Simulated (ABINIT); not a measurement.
Crystal: SrAs2Pd2.

```
Pd Sr As
1.0
    -2.19903    2.19903    5.15455
     2.19903   -2.19903    5.15455
     2.19903    2.19903   -5.15455
Pd Sr As
2 1 2
Direct
  0.25000 0.75000 0.50000
  0.75000 0.25000 0.50000
  0.00000 0.00000 0.00000
  0.37621 0.37621 0.00000
  0.62379 0.62379 0.00000
```

The cell is a database's computed one.

Program: ABINIT 10.8.3 (patched build). Alike in all runs: task single point; no spin polarisation; cell as given; cutoff (eV) 626; smearing fermi-dirac 0.05 eV; the mesh is coarse, so values aren't converged.

Task: Order these runs on this cell by their pressure, lowest first.
A. level PBEsol; potentials or basis JTH PAW PBE v2.0; k mesh 4 × 4 × 4
B. level LDA; potentials or basis JTH PAW LDA v2.0; k mesh 4 × 4 × 4
C. level PBE; potentials or basis JTH PAW PBE v2.0; k mesh 5 × 5 × 5

Result: B (-5.7 GPa), A (-2.8 GPa), C (1.7 GPa).

Caveats: all runs use coarse meshes; the PAW data sets were made with another functional, which shifts forces and pressure a little (some runs).

Wall-clock times with 5 atoms in the input: LDA single point, 4.4 min; PBEsol single point, 4.7 min; PBE single point, 7 min. They ran on one thread of Arm Neoverse V1. Launch command: `abinit run.abi > log 2>&1`. Each time covers all that its run computed. The hosts were shared with other jobs, which can slow a run.
